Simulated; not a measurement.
NaTiO2 under changes of volume

One of the cells (10.613 Å³/atom); the others are scaled copies at fixed shape and fractional positions:

```
Ti Na O
1.0
     1.50659    0.86983    5.39905
    -1.50659    0.86983    5.39905
     0.00000   -1.73966    5.39905
Ti Na O
1 1 2
Cartesian
  0.0000 0.0000 8.0986
  0.0000 0.0000 0.0000
  0.0000 0.0000 3.8257
  0.0000 0.0000 12.3714
```

The cell comes from a database or a generator and needn't be the stable form of this composition.

* Program: an electronic-structure code
* Functional: PBEsol
* Potentials or basis: built-in PAW
* Cutoff: 420 eV (not typed: the program's choice for these potentials)
* k mesh: 10 × 10 × 10
* Occupations: fermi-dirac, width 0.05 eV
* Spin: no spin polarisation

| volume (Å³/atom) | energy over the lowest point (meV/atom) | pressure (GPa) | largest force (eV/Å) |
| --- | --- | --- | --- |
| 9.976 | ? | ? | ? |
| 10.188 | 1.43 | 3.0 | 0.362 |
| 10.401 | 0.00 | -0.6 | 0.158 |
| 10.613 | 3.07 | -3.9 | 0.031 |
| 10.825 | 10.25 | -6.8 | 0.206 |
| 11.038 | 21.07 | -9.4 | 0.368 |
| 11.250 | 35.14 | -11.7 | 0.518 |

**Question.** What does the run at 9.976 Å³/atom give?

**Answer.** Energy over the lowest point 7.94 meV/atom; pressure 7.0 GPa; largest force 0.583 eV/Å.

Worked out: A Birch-Murnaghan fit of order 3 (a polynomial in V^(-2/3)) to the other rows has its minimum at 10.36 Å³/atom with B0 = V·E''(V) = 170 GPa and B' = 4.3 at fixed shape and positions, which overstates the stiffness. It gives 7.92 meV/atom at 9.976 Å³/atom, against the run's 7.94, and -dE/dV = 6.9 GPa, against 7.0.

Energies are extrapolated to zero smearing.

Caveats: an odd number of electrons without spin polarisation forces a metal; a magnetic or distorted state may lie lower; the PAW data sets come from PBE, with cores solved anew for the run's functional, which leaves a small shift of forces and pressure.

Time and hardware: 7 timed runs behind this (PBEsol single point; inputs of 4 atoms) took 4.9 to 8.1 s of wall time each (median 5.4 s), on one thread of Intel Xeon at 2.3 GHz. Launch command: `dft run input.yaml --threads 1 --pin off --max-ram 3584MiB --backend cpu --events-out ev --progress --plain --runs-dir out`. The hosts were shared, so the times are rough. The program was a development build.
